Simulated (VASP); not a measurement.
# PtSe2: relaxation of cell and atoms with PBE+D3(BJ)

The system is PtSe2, a slab with vacuum.

```
Se Pt
1.0
     3.72400    0.00000    0.00000
    -1.86200    3.22508    0.00000
     0.00000    0.00000   25.59300
Se Pt
4 2
Direct
  0.66667 0.33333 0.35166
  0.33333 0.66667 0.45055
  0.66667 0.33333 0.54945
  0.33333 0.66667 0.64834
  0.00000 0.00000 0.40111
  0.00000 0.00000 0.59889
```

| Quantity | Value |
| --- | --- |
| Program | VASP 6.6.1 |
| Task | relaxation of cell and atoms |
| Functional | PBE |
| Dispersion | D3(BJ) |
| Potentials or basis | VASP PAW PBE potentials, release 64 (Se, Pt) |
| Cutoff | 600 eV |
| k mesh | 9 × 9 × 1 |
| Occupations | gaussian, width 0.03 eV |
| Spin | no spin polarisation |
| Further INCAR settings | ALGO = Normal; EDIFF = 1e-06; IBRION = 2; EDIFFG = -0.01; NSW = 90; ISIF = 3 |

| Property | Result |
| --- | --- |
| Relaxed volume | 51.49 Å³/atom |
| Relaxed cell | a = 3.733 Å, b = 3.733 Å, c = 25.593 Å, α = 90.00°, β = 90.00°, γ = 120.00° |
| Space group after relaxing (to 0.05 Å) | P-3m1 (No. 164) |
| Energy gained by relaxing | 9.7 meV/atom |
| Ionic steps | 25 |
| Largest force after relaxing | 0.008 eV/Å |
| Band gap on the k mesh | 0.35 eV, indirect (least direct gap 0.79 eV) |
| Dispersion energy per atom | -0.384 eV |

Forces in eV/Å, atoms in the order of the input:
```
Se   0.000  0.000  0.001
Se   0.000  0.000 -0.005
Se   0.000  0.000  0.005
Se   0.000  0.000 -0.001
Pt   0.000  0.000  0.008
Pt   0.000  0.000 -0.008
```

The path:
```
step  energy change (eV)  largest force (eV/Å)  pressure (GPa)  volume (Å³)
   1              0.0000                0.6631            1.31       307.38
   2              0.0066                0.2822           -1.51       319.92
   3             -0.0397                0.1879           -0.12       313.28
   4             -0.0488                0.1632           -0.08       311.57
   5             -0.0543                0.1463            0.00       308.82
   6             -0.0564                0.0362           -0.06       308.19
   7             -0.0564                0.0235           -0.05       308.29
   8             -0.0565                0.0143           -0.02       308.22
   9             -0.0565                0.0223            0.02       308.11
  10             -0.0566                0.0219            0.02       308.12
  11             -0.0566                0.0232            0.02       308.17
  12             -0.0567                0.0274            0.01       308.26
  13             -0.0568                0.0334            0.00       308.45
  14             -0.0570                0.0450            0.00       308.83
  15             -0.0570                0.0684           -0.03       309.58
  16             -0.0571                0.0543           -0.01       309.13
  17             -0.0573                0.0301           -0.03       309.27
  18             -0.0575                0.0368           -0.07       309.51
  19             -0.0577                0.0434           -0.01       309.24
  20             -0.0577                0.0483            0.02       309.04
  21             -0.0577                0.0583            0.09       308.64
  22             -0.0578                0.0514            0.03       308.93
  23             -0.0580                0.0214            0.01       308.92
  24             -0.0580                0.0252           -0.01       308.91
  25             -0.0581                0.0081            0.00       308.92
```

Final structure:
```cif
data_structure
_symmetry_space_group_name_H-M 'P 1'
_symmetry_Int_Tables_number 1
_cell_length_a 3.7333
_cell_length_b 3.7333
_cell_length_c 25.5930
_cell_angle_alpha 90.000
_cell_angle_beta 90.000
_cell_angle_gamma 120.000
_cell_volume 308.92
loop_
_atom_site_label
_atom_site_type_symbol
_atom_site_fract_x
_atom_site_fract_y
_atom_site_fract_z
_atom_site_occupancy
Se1 Se 0.66667 0.33333 0.35140 1
Se2 Se 0.33333 0.66667 0.45346 1
Se3 Se 0.66667 0.33333 0.54654 1
Se4 Se 0.33333 0.66667 0.64860 1
Pt1 Pt 0.00000 0.00000 0.40303 1
Pt2 Pt 0.00000 0.00000 0.59697 1
```

Levels at points of the mesh, in eV from the valence-band top:
| k point | band 20 | band 21 | band 22 | band 23 | band 24 | band 25 |
| --- | --- | --- | --- | --- | --- | --- |
| (0.00, 0.00, 0.00) | -0.90 | -0.90 | -0.26 | 1.70 | 1.70 | 2.21 |

Run time: 5.2 min on 4 MPI ranks on AMD EPYC 9R45 (Zen 5) (shared host), peak memory 0.56 GiB a rank.

Caveat: spin-orbit coupling is left out, which moves the levels of the heavy elements. Zero-point motion and thermal expansion aren't in these numbers.
